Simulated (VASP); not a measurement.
Runs of VASP 6.6.1 on RbCl. The structure is cubic, space group Pm-3m (No. 221). Conventional cell: a = 3.936 Å, b = 3.936 Å, c = 3.936 Å, α = 90.00°, β = 90.00°, γ = 90.00°. Rb (site symmetry m-3m) is surrounded by 8 Cl at 3.41 Å. Cl (site symmetry m-3m) is surrounded by 8 Rb at 3.41 Å. Measurements of this composition are mostly on another form, of space group No. 225.

```tsv
task	cell	cutoff (eV)	gap on the mesh (eV)	pressure (GPa)
relaxation of cell and atoms	relaxed	600	4.74	0.0
single point	P4/mmm, 34.65 Å³/atom	520	(a)	(b)
single point	Pm-3m, 31.96 Å³/atom	520	4.76	0.0
single point	biaxial strain in the a-b plane, c and atoms relaxed: +3.0 %	520	4.45	-0.7
```

Alike in all rows: level PBE; potentials or basis VASP PAW PBE potentials, release 64 (Rb_sv, Cl); no spin polarisation; k mesh 6 × 6 × 6; smearing gaussian 0.02 eV.

Question: Fill in the values left out.

Answer: (a) 4.30; (b) -1.1.

A k mesh can miss the band edges, and the runs leave out spin-orbit coupling on Rb.

Wall times with 2 atoms in the input: PBE single point (3 runs), 21 to 31 s each; PBE cell relaxation, 35 s. They ran on one MPI rank of Intel Xeon 6975P-C (Granite Rapids). The times give a sense of scale, and aren't a controlled comparison. The hosts were shared, so the times are rough.
